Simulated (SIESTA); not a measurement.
The system is CuO.

```
Cu O
1.0
     4.16094    0.00000    0.00000
     0.00000    4.16094    0.00000
     0.00000    0.00000    3.88764
Cu O
3 3
Direct
  0.50000 0.00000 0.50000
  0.00000 0.50000 0.50000
  0.00000 0.00000 0.00000
  0.00000 0.00000 0.50000
  0.50000 0.00000 0.00000
  0.00000 0.50000 0.00000
```

Measurements of this composition are mostly on another form, of space group No. 15.

- Program: SIESTA 5.4.2
- Task: single point
- Functional: PBEsol
- Potentials or basis: PseudoDojo 0.4 standard (PBEsol files)
- Basis: DZP (energy shift 0.003 Ry; two zetas on semicore shells)
- Grid cutoff: 800 Ry
- Energy shift: 0.003 Ry
- k mesh: 7 × 7 × 7
- Occupations: fermi-dirac, width 0.05 eV
- Spin: no spin polarisation

On this cell: pressure -3.6 GPa; largest force under 0.003 eV/Å; band gap on the k mesh none (metal or under the smearing width).

The same run follows on a disturbed copy (atoms moved at random, drawn with an rms of 0.05 Å):

```xyz
6
Lattice="4.1609 0.0000 0.0000 0.0000 4.1609 0.0000 0.0000 0.0000 3.8876" Properties=species:S:1:pos:R:3 pbc="T T T"
Cu    2.0997    0.0227    1.9013
Cu   -0.0053    2.0784    1.9192
Cu    0.0451   -0.0184    0.0003
O     0.0144   -0.0215    1.9526
O     2.0991   -0.0266   -0.0028
O     0.0001    2.0630    0.0355
```

What does the disturbed cell give?

The energy (extrapolated to zero smearing) moves by +6.5 meV/atom; pressure -3.3 GPa; largest force 0.785 eV/Å; band gap on the k mesh none (metal or under the smearing width).

Forces in eV/Å, atoms in the order of the input:
```
Cu   0.026 -0.040  0.544
Cu  -0.014 -0.141  0.772
Cu  -0.180  0.008 -0.001
O    0.023  0.118 -0.127
O    0.107  0.057 -0.445
O    0.032  0.000 -0.747
```

Stress tensor (GPa, compression positive):
```
-3.33  0.01  0.01
 0.01 -3.34  0.10
 0.01  0.10 -3.21
```

Caveats: short orbitals over semicore shells can move pressures by several GPa; the basis of atomic orbitals isn't converged, which shifts pressures, moduli and gaps; an odd number of electrons without spin polarisation forces a metal; a magnetic or distorted state may lie lower; the run has no spin polarisation; semilocal functionals often make such compounds metallic where correlation or magnetic order opens a gap, which also shifts bond lengths.

Of two timed runs behind this (PBEsol single point; inputs of 6 atoms), the shorter took 97 s of wall time and the longer 99 s, on one thread of AMD EPYC 7R43 (Zen 3). Launch command of the longer: `siesta CuO.fdf > CuO.out 2>&1`. The hosts were shared with other jobs.
